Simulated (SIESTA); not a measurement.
Crystal: MgTe.

```xyz
4
Lattice="4.5200 0.0000 0.0000 -2.2600 3.9144 0.0000 0.0000 0.0000 7.3300" Properties=species:S:1:pos:R:3 pbc="T T T"
Te    2.2600    1.3048    6.4870
Te    0.0000    2.6096    2.8220
Mg    2.2600    1.3048    3.6650
Mg    0.0000    2.6096    0.0000
```

Base run:

| Item | Value |
| --- | --- |
| Program | SIESTA 5.4.2 |
| Functional | PBE |
| Potentials or basis | PseudoDojo 0.4 standard (PBE files, fully relativistic) |
| Basis | DZP (energy shift 0.003 Ry; two zetas on semicore shells) |
| Grid cutoff | 800 Ry |
| Energy shift | 0.003 Ry |
| k mesh | 7 × 7 × 4 |
| Occupations | fermi-dirac, width 0.05 eV |
| Spin | non-collinear spin, zero start, spin-orbit coupling |
| Starting moments | [[0.0, 0.0, 0.0], [0.0, 0.0, 0.0], [0.0, 0.0, 0.0], [0.0, 0.0, 0.0]] μB |

Its results: band gap on the k mesh 2.31 eV, direct; pressure 3.0 GPa; largest force 0.275 eV/Å.

Problem. The run is repeated on the same cell with these changes: potentials or basis from PseudoDojo 0.4 standard (PBE files, fully relativistic) to PseudoDojo 0.4 standard (PBE files); spin from non-collinear spin, zero start, spin-orbit coupling to no spin polarisation. What comes out?

Solution. Band gap on the k mesh 2.54 eV, direct; pressure 2.9 GPa; largest force 0.276 eV/Å.

Spin-orbit coupling splits the band edges, which narrows the gap.

Caveats: the basis of atomic orbitals isn't converged, which shifts pressures, moduli and gaps; spin-orbit coupling is left out, which moves the levels of the heavy elements (some runs).

Wall-clock times with 4 atoms in the input: PBE band structure, 49 s; PBE band structure with spin-orbit coupling, 2.3 min. They ran on one thread of Arm Neoverse V1. Launch command of the longer: `siesta < MgTe.fdf > MgTe.out 2>&1`. The times give a sense of scale, and aren't a controlled comparison. The hosts were shared with other jobs.
